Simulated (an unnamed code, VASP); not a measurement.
# CuSi53C54 (Cu_Si) in two plane-wave programs

Wanted: the spread between two codes on one cell, functional and k mesh. Of the first pair: The structure shown is the start of the unnamed-code relaxation below; VASP solves that cell, so the two are compared at the walk's first step.

Method: plane waves, with VASP 6.6.1 beside it; r2SCAN, in the unnamed code.

**1. The structure**

The cell holds 108 atoms: 53 Si, 54 C and 1 Cu. Its edges and angles: a = 9.236 Å, b = 9.236 Å, c = 15.108 Å, α = 90.0°, β = 90.0°, γ = 120.0°. It derives from SiC (SiC (P6_3mc)). Nearest the centre at fractional (0.667, 0.667, 0.500): Cu108 at 0.05 Å, C82 at 1.84 Å, C106 at 1.87 Å, C103 at 1.88 Å, C88 at 1.88 Å, Si29 at 3.04 Å, Si27 at 3.05 Å, Si26 at 3.06 Å. The cell carries charge −1.

**2. The unnamed code: relaxation, r2SCAN**

The unnamed code runs on its PAW soft_1 files.

The two programs are compared at the cell with which this relaxation starts, whose forces are those of its first step.

File input.yaml:

```yaml
crystal:
  lattice:
    - [3.07866498, 0.0, 0.0]
    - [-1.53933249, 2.66620208, 0.0]
    - [0.0, 0.0, 15.1078644]
  atoms:
    - { symbol: Si, position: [0.33333333, 0.66666667, 0.8329854] }
    - { symbol: Si, position: [0.66666667, 0.33333333, 0.3329854] }
    - { symbol: Si, position: [0.66666667, 0.33333333, 0.66650102] }
    - { symbol: Si, position: [0.33333333, 0.66666667, 0.16650102] }
    - { symbol: Si, position: [0.0, 0.0, 0.49972248] }
    - { symbol: Si, position: [0.0, 0.0, 0.99972248] }
    - { symbol: C, position: [0.0, 0.0, 0.87436694] }
    - { symbol: C, position: [0.0, 0.0, 0.37436694] }
    - { symbol: C, position: [0.33333333, 0.66666667, 0.70799668] }
    - { symbol: C, position: [0.66666667, 0.33333333, 0.20799668] }
    - { symbol: C, position: [0.66666667, 0.33333333, 0.54152848] }
    - { symbol: C, position: [0.33333333, 0.66666667, 0.04152848] }
  supercell: [3, 3, 1]
  defects: [{ substitution: { at: 100, symbol: Cu } }]
total_charge: -1
basis:
  ecutwfc: 500
  xc_grid: 2
hamiltonian:
  xc: r2scan
  pseudopotentials: { kind: paw, paw: { folder: soft_1 } }
kpoints:
  mp_grid: { grid: [1, 1, 1], shift: [0.25, 0.25, 0.25] }
magnetization:
  spin_polarized: true
  initial_magnetization: 2
  spin_locking: { lock_magnetization: hard }
scf:
  occupations: { method: fixed }
  max_iter: 60
output:
  forces: true
  charged_corrections:
    epsilon: [7.09, 7.09, 7.35]
    static_epsilon: [10.43, 10.43, 10.95]
relax:
  f_tol: 0.02
  max_steps: 80
  random_displacement: { amplitude: 0.05, seed: 5332 }
checkpoint:
  write: "../qm1_M2.relax.run"
  compress: false
  write_wavefunctions: true
  write_every: 100000
```

On the command line:

```sh
$ dft run input.yaml --threads 4 --pin off --max-ram 15073MiB --backend cpu --events-out ev --progress --plain --runs-dir out
```

Numbers of over 12 decimals in the logs are rounded to 6 here.

Output:

```text
Warning: This run holds its total moment fixed (magnetization.spin_locking.lock_magnetization: hard) and mixes its density by anderson or broyden (scf.mixing.algorithm, typed or taken by auto). Slabs with a fixed moment have converged under broyden above another state at the same moment, at the default mixing steps and at smaller ones, and under scf.lower_state_search: standard, light or off a state that such a mixer [...]
Engine: dft, aarch64-unknown-linux-gnu
Pseudopotentials: kind: paw
Pseudopotential: Si, paw, valence charge 4, recommended cutoff 500 eV (meta_gga), soft_1/Si.paw
Pseudopotential: C, paw, valence charge 4, recommended cutoff 500 eV (meta_gga), soft_1/C.paw
Pseudopotential: Cu, paw, valence charge 19, recommended cutoff 500 eV (meta_gga), soft_1/Cu.paw
Functional definition: r2SCAN
  parameter k0 = 0.174
  parameter k1 = 0.065
  parameter a1 = 4.9479
  exchange = r2scan_x(k0 = k0, k1 = k1, a1 = a1)
  correlation = r2scan_c
Crystal: 108 atoms, lattice volume = 1116.095 Å³
Basis set: ecut = 500 eV, 28399 PW (Γ), exchange–correlation on 144×144×240 points (8 copies of the dense FFT grid, shifted against one another)
Bands: 333, of which v1, the nominal top of the filled ones, is band 224 counted from 1 (223 counted from 0)
Symmetry: 1 space group operations
k-points: 1
Non-local potential: Si, projectors of the file, l = 0: 2, l = 1: 2, l = 2: 1
Non-local potential: C, projectors of the file, l = 0: 2, l = 1: 2, l = 2: 1
Non-local potential: Cu, projectors of the file, l = 0: 3, l = 1: 2, l = 2: 3, l = 3: 1
PAW form: soft (Blöchl's): semilocal exchange-correlation on the pseudo side does not see the compensation charge
PAW frozen core: Si, regenerated for the run's functional (the file was generated under x = pbe(κ = 0.804, μ = 0.219515), c = pbe(β = 0.066725))
PAW frozen core: C, regenerated for the run's functional (the file was generated under x = pbe(κ = 0.804, μ = 0.219515), c = pbe(β = 0.066725))
PAW frozen core: Cu, regenerated for the run's functional (the file was generated under x = pbe(κ = 0.804, μ = 0.219515), c = pbe(β = 0.066725))
PAW one-centre angular grid: Si, 302 points (default); XC on 160 Gauss nodes
PAW one-centre angular grid: C, 302 points (default); XC on 219 of its mesh's 2255 points in the sphere
PAW one-centre angular grid: Cu, 590 points (default); XC on 160 Gauss nodes
Initial density: superposition of atomic densities (chi_scale 0.1, normalization cell)
Starting moments: Σ|m| = 2 μB on 108 of 108 sites
Initial wavefunctions: pseudopotential atomic-orbital guess
Functional: x = r2scan, c = r2scan; τ floored in thin density (d = 2e-4 eV/Å³)
SCF iter   1: F=—  HF=-54187.698204 eV  |F-HF|=—  |Δ(HF+E_count)|=         —  Δρ=1.09e-1 (↑9.73e-2 ↓1.09e-1)  dr2=4.97e2  dr2_τ=7.72e0  dr2_m=5.86e-1  M=2.000 μB ∫|m|=2.001 μB  β_m=1.20  ethr=3.10e-3  ⟨swp⟩=5.0  Hψ=2262  notcnv=0  defer=210
preconditioner: auto → Resta (q_TF=auto, 2.343 Å⁻¹)  ε∞=4.0  [insulator: Δε(μ)=0.019 eV  Ē_g=13.570 eV  n_scr=244 (ndim 8)  ℏωp=23.3 eV  f_vac=0.000  ε∞_Penn≈4.0]
spin=Collinear: Resta preconditioning applied to the charge; magnetization (m = ρ↑ − ρ↓) channel mixes plain (no charge-response kernel on spin).
SCF iter   2: F=—  HF=-54144.478555 eV  |F-HF|=—  |Δ(HF+E_count)|=    4.32e1  Δρ=6.52e-2 (↑5.42e-2 ↓6.52e-2)  dr2=1.65e2  dr2_τ=4.33e-1  dr2_m=8.86e-1  M=2.000 μB ∫|m|=2.038 μB  β_m=1.20  ethr=3.10e-3  ⟨swp⟩=5.0  Hψ=2719  notcnv=0  defer=212  κ⁻¹=1.0e0(r=1)
SCF iter   3: F=—  HF=-54114.209675 eV  |F-HF|=—  |Δ(HF+E_count)|=    3.03e1  Δρ=3.53e-2 (↑3.53e-2 ↓3.24e-2)  dr2=5.28e1  dr2_τ=2.10e-1  dr2_m=3.03e-1  M=2.000 μB ∫|m|=2.283 μB  β_m=1.20  ethr=3.10e-3  ⟨swp⟩=5.0  Hψ=1676  notcnv=0  defer=212  κ⁻¹=4.2e-2(r=2)
SCF iter   4: F=—  HF=-54109.665735 eV  |F-HF|=—  |Δ(HF+E_count)|=    4.54e0  Δρ=3.52e-2 (↑2.94e-2 ↓3.52e-2)  dr2=3.35e1  dr2_τ=1.01e-1  dr2_m=4.47e-1  M=2.000 μB ∫|m|=2.500 μB  β_m=1.20  ethr=3.10e-3  ⟨swp⟩=5.0  Hψ=1184  notcnv=0  defer=211  κ⁻¹=1.4e-2(r=3)
SCF iter   5: F=—  HF=-54107.812855 eV  |F-HF|=—  |Δ(HF+E_count)|=    1.85e0  Δρ=1.13e-2 (↑9.89e-3 ↓1.13e-2)  dr2=2.71e0  dr2_τ=1.68e-2  dr2_m=1.09e-1  M=2.000 μB ∫|m|=2.216 μB  β_m=1.20  ethr=3.10e-3  ⟨swp⟩=4.0  Hψ=1144  notcnv=0  defer=212  κ⁻¹=2.0e-3(r=4)
[...]
- { symbol: Si, position: [0.222608, 0.111511, 0.665766] }
    - { symbol: Si, position: [0.111130, 0.222714, 0.166732] }
    - { symbol: Si, position: [0.000641682, 0.00068621, 0.500388] }
    - { symbol: Si, position: [0.000540919, 0.000203065, 0.999689] }
    - { symbol: C, position: [0.000924007, 4.812317941135628e-5, 0.874661] }
    - { symbol: C, position: [-4.284296810818018e-5, 0.00175893, 0.374463] }
    - { symbol: C, position: [0.111536, 0.222651, 0.708073] }
    - { symbol: C, position: [0.222050, 0.111686, 0.207949] }
    - { symbol: C, position: [0.221892, 0.112452, 0.541321] }
    - { symbol: C, position: [0.111435, 0.222617, 0.041703] }
    - { symbol: Si, position: [0.111567, 0.555793, 0.832584] }
    - { symbol: Si, position: [0.221975, 0.445272, 0.333491] }
    - { symbol: Si, position: [0.222408, 0.445169, 0.665953] }
    - { symbol: Si, position: [0.111043, 0.556109, 0.166771] }
    - { symbol: Si, position: [-0.000793669, 0.334984, 0.500016] }
    - { symbol: Si, position: [0.000502217, 0.333540, 0.999647] }
    - { symbol: C, position: [0.00079603, 0.333299, 0.874499] }
    - { symbol: C, position: [-0.000848362, 0.334695, 0.374457] }
    - { symbol: C, position: [0.111220, 0.555958, 0.708042] }
    - { symbol: C, position: [0.221928, 0.445156, 0.208160] }
    - { symbol: C, position: [0.221338, 0.444741, 0.541482] }
    - { symbol: C, position: [0.111368, 0.555911, 0.041706] }
    - { symbol: Si, position: [0.112299, 0.889330, 0.832973] }
    - { symbol: Si, position: [0.221727, 0.778564, 0.333534] }
    - { symbol: Si, position: [0.222677, 0.778811, 0.666211] }
    - { symbol: Si, position: [0.111236, 0.889407, 0.166556] }
    - { symbol: Si, position: [-0.000907576, 0.670062, 0.500194] }
    - { symbol: Si, position: [0.000354788, 0.666786, 0.999592] }
    - { symbol: C, position: [0.000593241, 0.666541, 0.874527] }
    - { symbol: C, position: [-0.000298256, 0.668209, 0.374531] }
    - { symbol: C, position: [0.112600, 0.889866, 0.709149] }
    - { symbol: C, position: [0.222101, 0.778559, 0.208163] }
    - { symbol: C, position: [0.222653, 0.778265, 0.541551] }
    - { symbol: C, position: [0.111532, 0.889234, 0.041572] }
    - { symbol: Si, position: [0.444862, 0.221998, 0.832900] }
    - { symbol: Si, position: [0.555263, 0.111983, 0.333483] }
    - { symbol: Si, position: [0.555426, 0.111557, 0.666155] }
    - { symbol: Si, position: [0.444344, 0.222485, 0.166476] }
    - { symbol: Si, position: [0.332818, 0.0012934, 0.500284] }
    - { symbol: Si, position: [0.333962, 0.000152955, 0.999808] }
    - { symbol: C, position: [0.334313, -7.16557360043663e-5, 0.875232] }
    - { symbol: C, position: [0.332740, 0.00112306, 0.374509] }
    - { symbol: C, position: [0.444437, 0.221859, 0.708915] }
    - { symbol: C, position: [0.555243, 0.111669, 0.208129] }
    - { symbol: C, position: [0.555923, 0.111618, 0.541503] }
    - { symbol: C, position: [0.444773, 0.222430, 0.041554] }
    - { symbol: Si, position: [0.444918, 0.555589, 0.832521] }
    - { symbol: Si, position: [0.554385, 0.445098, 0.333626] }
[...]
- { symbol: Si, position: [0.777534, 0.556184, 0.166813] }
    - { symbol: Si, position: [0.664245, 0.334977, 0.499966] }
    - { symbol: Si, position: [0.667222, 0.333653, 0.999589] }
[...]
- { symbol: C, position: [0.888095, 0.446073, 0.541346] }
    - { symbol: C, position: [0.778076, 0.555941, 0.041656] }
    - { symbol: Si, position: [0.778575, 0.889226, 0.832554] }
    - { symbol: Si, position: [0.888300, 0.779075, 0.333930] }
    - { symbol: Si, position: [0.890178, 0.779877, 0.665025] }
    - { symbol: Si, position: [0.777714, 0.889235, 0.166837] }
    - { symbol: Cu, position: [0.670576, 0.664466, 0.502324] }
    - { symbol: Si, position: [0.667150, 0.666868, 0.999605] }
    - { symbol: C, position: [0.667397, 0.666724, 0.874468] }
    - { symbol: C, position: [0.665694, 0.667001, 0.368045] }
    - { symbol: C, position: [0.778572, 0.889820, 0.708290] }
    - { symbol: C, position: [0.889374, 0.778884, 0.207764] }
    - { symbol: C, position: [0.904082, 0.789829, 0.543387] }
    - { symbol: C, position: [0.778134, 0.889287, 0.041685] }
```

The job ended after 8.5 min (4 threads of Arm Neoverse V2, shared host; peak memory 5.4 GiB).

**3. VASP: single point, r2SCAN, start cell, pair 1**

The same cell, functional and mesh now go to VASP, with its own data sets.

Lines of VASP's logs that name or quote its potential files are left out.

File INCAR:

```
SYSTEM = CuSi53C54
PREC = Accurate
ENCUT = 580
EDIFF = 1E-06
NELM = 200
ISMEAR = 0
SIGMA = 0.01
LREAL = Auto
ALGO = Normal
METAGGA = R2SCAN
LASPH = .TRUE.
NELECT = 440
NBANDS = 296
ISPIN = 2
MAGMOM = 0 -0 -0 -0 0 -0 -0 0 0 0 -0 0 0 -0 -0 0 0 -0 0 -0 -0 0 -0 0 -0 0 0 -0 0 -0 0 0 0 0 0 -0 -0 0 0 0 0 -0 -0 0 0 -0 0 -0 -0 0 0 -0 0 -0 0 0 -0 0 0 0 0 0 0 0 0 0 0 0.01 -0 0.04 0 0 -0 0.02 0 0.04 0 -0 0 0 0.02 0.1 0 0 0 0.02 0.02 0.21 0 0 0 0 0 0 0 0 0 0 0 0 0 0 0.2 0 0.02 0.08 0 0.49
LMAXMIX = 4
LORBIT = 11
LWAVE = .FALSE.
LCHARG = .FALSE.
ISIF = 2
ISYM = 0
NUPDOWN = 2
GGA_COMPAT = .FALSE.
LMIXTAU = .TRUE.
NCORE = 2
```

File POSCAR:

```
CuSi53C54
1.0
    9.2359949282      0.0000000000      0.0000000000
   -4.6179974641      7.9986062370      0.0000000000
    0.0000000000      0.0000000000     15.1078644027
Si C Cu
53 54 1
Direct
    0.1106811601      0.2250152022      0.8357276491
    0.2180201061      0.1113507746      0.3349743461
    0.2186916897      0.1084951521      0.6638198314
[... 1 atom line left out ...]
    0.0044508357      0.0042806208      0.5016773912
[... 2 atom lines left out ...]
    0.2273026517      0.4438357002      0.3330961191
    0.2282935607      0.4463547641      0.6668851223
[... 7 atom lines left out ...]
    0.0000074754      0.6690315589      0.4967443313
[... 8 atom lines left out ...]
    0.5559624369      0.4500360304      0.3327478898
    0.5545843004      0.4440816181      0.6632325214
[... 1 atom line left out ...]
    0.3390971516      0.3357127380      0.4984788584
[... 2 atom lines left out ...]
    0.5517649641      0.7795390616      0.3343741290
    0.5499766460      0.7733673613      0.6653843146
[... 1 atom line left out ...]
    0.3346862791      0.6666010105      0.5029215776
[... 2 atom lines left out ...]
    0.8906924116      0.1111487394      0.3298609166
    0.8929048080      0.1172012939      0.6669530340
[... 1 atom line left out ...]
    0.6627672185      0.0020529827      0.4988840778
[... 2 atom lines left out ...]
    0.8853481016      0.4398215009      0.3350825017
    0.8949878084      0.4471082704      0.6671874814
[... 1 atom line left out ...]
    0.6611927234      0.3299806143      0.5012756137
[... 2 atom lines left out ...]
    0.8839922709      0.7740771100      0.3310759130
    0.8921283462      0.7771331424      0.6640321711
[... 3 atom lines left out ...]
    0.9963450042      0.0021545004      0.3754993988
[... 2 atom lines left out ...]
    0.2252136574      0.1113695278      0.5443342474
[... 5 atom lines left out ...]
    0.2226227051      0.4442406458      0.5382349737
[... 2 atom lines left out ...]
    0.0057442373      0.6704308027      0.3755530794
    0.1084678493      0.8918022451      0.7095104718
[... 1 atom line left out ...]
    0.2161841676      0.7735408916      0.5411048036
[... 3 atom lines left out ...]
    0.4392967992      0.2225137664      0.7086726962
[... 1 atom line left out ...]
    0.5566909024      0.1169525005      0.5419728945
[... 2 atom lines left out ...]
    0.3310748535      0.3371926208      0.3748389481
    0.4499836457      0.5583308976      0.7064629199
    0.5564263174      0.4490943664      0.2059713350
    0.5574778566      0.4484672571      0.5389959019
[... 2 atom lines left out ...]
    0.3381544875      0.6706560920      0.3724944075
    0.4393684574      0.8894809657      0.7082599310
    0.5509048085      0.7751242924      0.2101990007
    0.5517231392      0.7722490415      0.5429280924
[... 2 atom lines left out ...]
    0.6650915898      0.9993842677      0.3775679903
[... 2 atom lines left out ...]
    0.8919326927      0.1111596163      0.5442752715
[... 2 atom lines left out ...]
    0.6628084005      0.3289451840      0.3722407648
    0.7788728948      0.5531796252      0.7052722818
[... 1 atom line left out ...]
    0.8861991664      0.4382139708      0.5415959385
[... 2 atom lines left out ...]
    0.6664373225      0.6613762252      0.3753294873
    0.7806096410      0.8867329869      0.7099808890
    0.8835814670      0.7759371841      0.2063202923
    0.8863966723      0.7814612715      0.5418890971
[... 1 atom line left out ...]
    0.6663393496      0.6611194305      0.5000246758
```

File KPOINTS:

```
Points of the shifted mesh
1
Reciprocal
 0.2500000000  0.2500000000  0.2500000000 1
```

Potentials, in the order of the species: Si, C and Cu (PBE family, release 64).

On the command line:

```sh
$ mpirun -np 8 vasp_std
```

Output:

```text
[banner, memory and clock lines left out]
running    8 mpi-ranks, on    1 nodes
[...]
|                                                                             |
|               ----> ADVICE to this user running VASP <----                  |
|                                                                             |
|     You enforced a specific xc type in the INCAR file but a different       |
|     [... a line on the potential file left out ...]
|     I HOPE YOU KNOW WHAT YOU ARE DOING!                                     |
|                                                                             |

 LDA part: xc-table for (None), standard interpolation
 POSCAR, INCAR and KPOINTS ok, starting setup
[...]
entering main loop
       N       E                     dE             d eps       ncg     rms          rms(c)
DAV:   1     0.186155195015E+04    0.18616E+04   -0.21458E+05  1184   0.154E+03
DAV:   2    -0.901950470973E+03   -0.27635E+04   -0.25646E+04  1360   0.302E+02
DAV:   3    -0.118397255354E+04   -0.28202E+03   -0.27285E+03  1456   0.964E+01
DAV:   4    -0.120012262571E+04   -0.16150E+02   -0.16062E+02  1800   0.274E+01
DAV:   5    -0.120035264160E+04   -0.23002E+00   -0.22934E+00  1496   0.289E+00BRMIX: very serious problems
 the old and the new charge density differ
 old charge density:   439.00000 new  440.00000
    0.727E+01
DAV:   6    -0.110364706736E+04    0.96706E+02   -0.47261E+02  1792   0.978E+01    0.453E+01
DAV:   7    -0.107362783538E+04    0.30019E+02   -0.16146E+02  1808   0.675E+01    0.252E+01
DAV:   8    -0.106155378487E+04    0.12074E+02   -0.26043E+01  1744   0.110E+01    0.119E+01
DAV:   9    -0.103598410874E+04    0.25570E+02   -0.10452E+01  1752   0.386E+01    0.819E+00
[...]
DAV:  20    -0.103194245248E+04   -0.68241E-04   -0.56924E-05  1696   0.424E-02    0.104E-02
DAV:  21    -0.103194245099E+04    0.14917E-05   -0.71788E-06  1600   0.212E-02    0.400E-03
DAV:  22    -0.103194245100E+04   -0.16080E-07   -0.15929E-06   800   0.398E-03
   1 F= -.10319425E+04 E0= -.10319425E+04  d E =-.103956E-16  mag=     2.0000
```

OUTCAR, selected parts (step 3):

```text
  FREE ENERGIE OF THE ION-ELECTRON SYSTEM (eV)
  ---------------------------------------------------
  free  energy   TOTEN  =     -1031.9424510019 eV

  energy  without entropy=    -1031.9424510019  energy(sigma->0) =    -1031.94245100

 magnetization (x)
# of ion       s       p       d       tot
------------------------------------------
    1       -0.000   0.000   0.000   0.000
    2       -0.000  -0.000   0.000  -0.001
    3       -0.000  -0.001   0.000  -0.001
    4       -0.000  -0.000   0.000  -0.000
    5        0.001   0.001   0.000   0.001
    6       -0.000  -0.000   0.000  -0.000
    7       -0.000  -0.000   0.000  -0.000
    8        0.000  -0.000   0.000  -0.000
    9       -0.000   0.000   0.000   0.000
   10       -0.000   0.000   0.000   0.000
   11       -0.000   0.000   0.000  -0.000
   12        0.000   0.000   0.000   0.000
   13        0.000   0.001   0.000   0.002
[...]
--------------------------------------------------
tot          0.075   0.796   0.492   1.363
```

The run ends at a pressure of 2.46 GPa, with forces up to 4.2 eV/Å.

**4. Comparison**

Known differences besides the potentials themselves: VASP starts from the moments at which the unnamed code ended; VASP keeps PBE cores, the unnamed code makes them for the functional; fixed occupations in the unnamed code, narrow Gaussian smearing in VASP; the cutoff is 500 eV in the unnamed code and 580 eV in VASP (PREC = Accurate, projectors in real space). Total energies have different zeros and are not compared.

Forces on 7 of the 108 atoms, those with the largest forces and the largest differences (eV/Å; atoms numbered as in POSCAR):

| atom | unnamed code x, y, z | VASP x, y, z |
| --- | --- | --- |
| Si17 | -1.584, -0.629, 1.592 | -1.587, -0.626, 1.580 |
| Si30 | 1.380, 1.460, -0.930 | 1.369, 1.450, -0.924 |
| Si41 | 1.588, -0.759, 1.484 | 1.585, -0.758, 1.478 |
| C82 | -0.516, -3.911, 0.977 | -0.505, -3.995, 1.004 |
| C88 | -1.593, 2.231, 0.187 | -1.653, 2.274, 0.215 |
| C103 | -0.876, 1.248, -2.337 | -0.876, 1.246, -2.422 |
| C106 | 2.771, 1.604, -0.159 | 2.818, 1.627, -0.134 |

The forces differ by 9.8 meV/Å r.m.s., which is 1.1 % of the r.m.s. force of 0.900 eV/Å (both taken over all components). Moments aren't recorded for both runs of this pair, so they may hold unlike magnetic states. The cell carries a charge of -1 e against a uniform background, so its pressure also hangs on how the neutralising background is counted, and in a defect's cell a gap may be the spacing between its levels.

**5. The unnamed code: relaxation, r2SCAN**

This run makes the geometry at which the two programs are then compared.

The structure compared here is the end of the unnamed-code relaxation.

This is the run of step 2 again, met here at its other cell.

(Continued in part 2 of 2.)

[Lines on the potential files, build, host, timing and source positions are cut from VASP's logs without a mark.]

[Logs are printed without paths, hosts, clocks, repeated set-up lines and the standing remarks that a program may print on its own settings, such as how far it seeks lower states.]

[Hosts, paths, dates, database ids (printed as entryN), source tags and the programs' standing remarks are cut or masked in the printed files.]

[VASP runs that did not converge can be left out without a line of their own.]
